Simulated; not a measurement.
## Does Zn3CdSe4 in P-43m form from CdSe and ZnSe?

Plane-wave DFT with scalar-relativistic PAW potentials, cutoff 420 eV, Γ-centred meshes chosen by cell and gap, Gaussian smearing with energies taken to zero width. Every cell was relaxed (cell and atoms) in a run of its own, within the symmetry of its start. Functional: PBE.

The ternary relaxed to P-43m, 8 atoms in the computed cell, a = 5.849 Å; sites (symmetry × multiplicity) Zn -42.m × 3, Cd -43m × 1, Se .3m × 4.

Total energies hold large constants for each element; a whole number of eV per atom of each element is taken off below, which cancels in a balanced reaction.

```csv
compound,lowest structure computed,structures tried,V (Å³/atom),gap on mesh (eV),"E (eV per formula unit, common shift removed)"
Zn3CdSe4,P-43m,1,25.01,0.92,-6.3093
CdSe,F-43m,5,29.75,0.49,-1.7968
ZnSe,F-43m,2,23.54,1.15,-1.5364
```

Problem. Balance the reaction and work out its energy at 0 K.

Solution. The balance is CdSe + 3 ZnSe → Zn3CdSe4. ΔE = 0.097 eV per formula unit, 12.1 meV/atom, and the volume changes by -0.3 %. This form of the ternary lies above these binaries, so at 0 K it is at best metastable, by at least this much: a few tens of meV per atom are within reach of entropy at synthesis temperatures (k_BT is 86 meV at 1000 K), though mixing entropy favours a disordered solid solution, not this ordered cell. Against the elements it is bound by 0.68 eV/atom, 56 times the size of this reaction energy: the binaries together are bound more strongly still, and stability is decided by the small difference. A lower form of a binary that wasn't tried would raise the value, and a lower form of the ternary would lower it. This functional puts CdSe lowest in F-43m, which isn't its usual phase at room temperature.

Cost: 6 timed runs behind this (inputs of 2 to 8 atoms) took 9.8 to 27 s of wall time each (median 12 s), on 1 to 4 threads of various AMD EPYC and Arm Neoverse processors (where recorded). Launch command of the longest: `dft run input.yaml --threads 2 --pin off --max-ram 5120MiB --backend cpu --events-out ev --progress --plain --runs-dir out`. Some hosts were shared, so the times are rough. The program was a development build.
